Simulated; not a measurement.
This script for an equation of state with a fit of Mg, space group P6_3/mmc with the program's Python interface holds a mistake.

Script `eos.py`:
```python
'''Energy against volume for Mg, with a fit.'''

import dft as az
from ase.eos import EquationOfState
from ase.units import GPa
import numpy as np

vectors0 = np.array([
    [3.17683, 0.0, 0.0],
    [-1.58841, 2.75121, 0.0],
    [0.0, 0.0, 10.31886],
])
sites = [
    ('Mg', (0.0, 0.0, 0.0)),
    ('Mg', (1 / 3, 2 / 3, 0.25)),
    ('Mg', (0.0, 0.0, 0.5)),
    ('Mg', (2 / 3, 1 / 3, 0.75)),
]


def build(cell):
    crystal = az.Crystal(lattice=az.Lattice.of(cell))
    for symbol, position in sites:
        crystal = crystal.atom(symbol, position)
    return crystal

# uniform scaling of the cell
volumes, energies, pressures = [], [], []
for scale in np.linspace(0.95, 1.07, 5):
    cell = vectors0 * scale ** (1 / 3)
    calculation = (
        build(cell).calculation()
        .pseudopotentials('paw')
        .occupations('gaussian', width=0.1)
        .basis(60)
        .functional('pbe')
        .scf(max_iterations=95)
        .kpoints(8, 8, 3)
        .stress()
    )
    report = calculation.run().report
    volumes.append(abs(np.linalg.det(cell)) / len(sites))
    energies.append(report['free_energy_ev'] / len(sites))
    pressures.append(np.trace(report['stress_gpa']) / 3)
    print(f'V = {volumes[-1]:8.4f} A^3/atom  F = {energies[-1]:.5f} eV/atom  P = {pressures[-1]:8.3f} GPa')

eos = EquationOfState(volumes, energies, eos='birchmurnaghan')
v0, e0, bulk = eos.fit()
print(f'V0 = {v0:.4f} A^3/atom, E0 = {e0:.5f} eV/atom, B = {bulk / GPa:.1f} GPa')
eos.plot('eos.png')
```

```console
$ python eos.py
DeckWarning: crystal.lattice, of which some number shows no typed digit to judge by, misses the space group found at crystal.symmetry.tolerance 1.0e-5 by more than rounding, which is why this is a warning: the operation that it misses by the most changes a squared length by the fraction 5.27e-6, and from 1e-6 on that is taken for a strain and not for rounding. The run uses the lattice that is a stretch of the typed one, with no rotation, onto the one that keeps every operation to a double's rounding (on a very oblique basis the stretch itself rounds by more); the deck's lattice vector that moved farthest moved by 4.21e-6 Å. To run the lattice as typed, set crystal.symmetry.tolerance under 1.63e-6, the least fraction by which an operation that the lattice misses changes a squared length (the same key also sets how far an atom may lie from its image, so lowering it can lose operations that the atoms keep only within it), or set crystal.symmetry.detect: false (a key that needs symmetry detection or time reversal refuses this as the deck is read). crystal.lattice made exact, in Å and degrees: [[3.1229719074881257, -2.837813902932248e-6, 0.0], [-1.5614834961251318, 2.7045744260968143, [...]
DeckWarning: basis.ecutwfc = 60 eV is below the records' recommended 420 eV, and the density's cutoff is lower with it unless basis.ecutrho_ratio is high enough to keep the records' density cutoff: compare with a run at a higher cutoff
DeckWarning: basis.ecutrho_ratio 4 (ecutrho = 240 eV, dense FFT grid 8×8×27): the grid does not resolve the core-correction charge of Mg (measure 0.08 e/Å^2.5); warned from 0.08. The energy and each atom's force then go with where the atoms sit on the grid: on a 12-atom cubic HfO2 cell under PBE a rigid shift of all atoms moved the force on Hf by 0.18 eV/Å at 0.48, by 0.036 at 0.24 and by 0.007 at 0.11. If this deck is also warned that a cutoff or its ratio is below what is recommended, mend that before anything below. First try basis.xc_grid, which is 1 on this run (the dense grid itself), where it is not refused (2, then 3). Above 1 the core-correction charge is laid on the exchange–correlation grid, and this warning is never given, whether or not the level is enough: its absence clears nothing. Test the level that you keep as below, above all under a meta-GGA. That key's page has a check by the forces of two runs, which can only reject a level. A larger basis.ecutrho_ratio can raise measure and error alike: a --dry-run at basis.xc_grid: 1 prints this line at no cost. To test a result, follow "To test a result" on basis.ecutrho_ratio's page in the input reference, which also [...]
Traceback (most recent call last):
  File "eos.py", line 41, in <module>
    report = calculation.run().report
             ~~~~~~~~~~~~~~~^^
  ...
dft.NonConvergedError: refused after 8 iterations: one_centre_occupation = 2.38e0 (threshold 2.00e0); read on the Mg atom at site 3 (counted from 0), in its partial waves of l = 1. The loop had accepted its state. The figure is how many electrons the atom's PAW partial-wave expansion lays in one spin orbital inside its sphere. Of a state that the partial waves describe, at an atom whose sphere does not reach far into another's, it is at most what a level can hold: about one, and more with the corrected tetrahedra; the threshold leaves room over one. Most likely the run has filled a ghost state, a level that the dataset's projectors bind and the atom lacks (a dataset that is sound under one functional can have one under another), or spheres, of atoms or of an atom and its images, overlap so deeply that the expansion counts electrons twice. The SCF's residuals do not see that, and the energy, the forces and the levels can be wrong by many eV: no result is given. To try: another dataset for the element (`hamiltonian.pseudopotentials`: `source: dft` if the run read another table, another `kind`, or another file under `paw`); where atoms stand so close that spheres overlap [...]
$ echo $?
1
```
(Warnings from the package without file and line, shortened; library frames cut from the traceback.)

What is wrong, and how is it mended?

The fault: the plane-wave cutoff is far below what the potentials need. The correction:

```diff
--- before
+++ after
@@ -34,3 +34,3 @@
         .occupations('gaussian', width=0.1)
-        .basis(60)
+        .basis(450)
         .functional('pbe')
```

With that change:

```console
$ python eos.py
DeckWarning: crystal.lattice, of which some number shows no typed digit to judge by, misses the space group found at crystal.symmetry.tolerance 1.0e-5 by more than rounding, which is why this is a [...]
V =  21.4197 A^3/atom  F = -1923.79732 eV/atom  P =    3.042 GPa
V =  22.0961 A^3/atom  F = -1923.80714 eV/atom  P =    1.645 GPa
V =  22.7725 A^3/atom  F = -1923.81147 eV/atom  P =    0.436 GPa
V =  23.4489 A^3/atom  F = -1923.81105 eV/atom  P =   -0.608 GPa
V =  24.1253 A^3/atom  F = -1923.80653 eV/atom  P =   -1.511 GPa
V0 = 23.0430 A^3/atom, E0 = -1923.81183 eV/atom, B = 36.1 GPa
```
(Warnings from the package without file and line, shortened, repeats left out.)

What to keep in mind:
- Total energies depend on the potentials; only differences at equal settings carry meaning.
- Shape and fractional positions are held along the curve, so the bulk modulus is an upper value where they are free to relax, by a factor of two or more in layered or hydrogen-bonded cells.
- Pressure is positive in compression.
- Timing: 17 s on 1 thread of Arm Neoverse N1, with other jobs on the host, peak memory 0.39 GiB.
